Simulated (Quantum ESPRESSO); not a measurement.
## TiMo in Quantum ESPRESSO: the effect of functional

Slab: TiMo, a slab with vacuum.

```
CELL_PARAMETERS angstrom
2.84799 0.00000 0.00000
-1.06465 2.64151 0.00000
0.00000 0.00000 25.62680
ATOMIC_POSITIONS crystal
Ti 0.50000 0.50000 0.29266
Mo 0.00000 0.00000 0.37560
Ti 0.50000 0.50000 0.45853
Mo 0.00000 0.00000 0.54147
Ti 0.50000 0.50000 0.62440
Mo 0.00000 0.00000 0.70734
```

Alike in all runs:

| Item | Value |
| --- | --- |
| Program | Quantum ESPRESSO 7.5 |
| Task | work function |
| Potentials or basis | SG15 PBE 1.2 |
| Cutoff | 952 eV |
| Density cutoff | 3810 eV |
| k mesh | 6 × 6 × 1 |
| Occupations | fermi-dirac, width 0.05 eV |
| Spin | no spin polarisation |

Task: One run gave: largest force 0.76 eV/Å; work function 4.80 eV. Which functional did it use?
A. PBEsol
B. WC
C. RPBE
D. AM05
E. PW91

Result: E.

```tsv
functional	largest force (eV/Å)	work function (eV)
LDA	1.17	5.07
PBEsol	0.94	4.88
RPBE	0.76	4.61
revPBE	0.76	4.63
AM05	0.93	4.76
WC	0.92	4.87
PW91	0.76	4.80
```

Caveats: all runs use coarse meshes; the potentials were made for another functional, which shifts forces and pressure.

Runs at the PBE level aren't shown here.

Cost: 7 timed runs behind this took 4.6 to 5.1 min of wall time each (median 4.8 min), on 2 MPI ranks of Arm Neoverse V2. The hosts were shared with other jobs, which can slow a run.
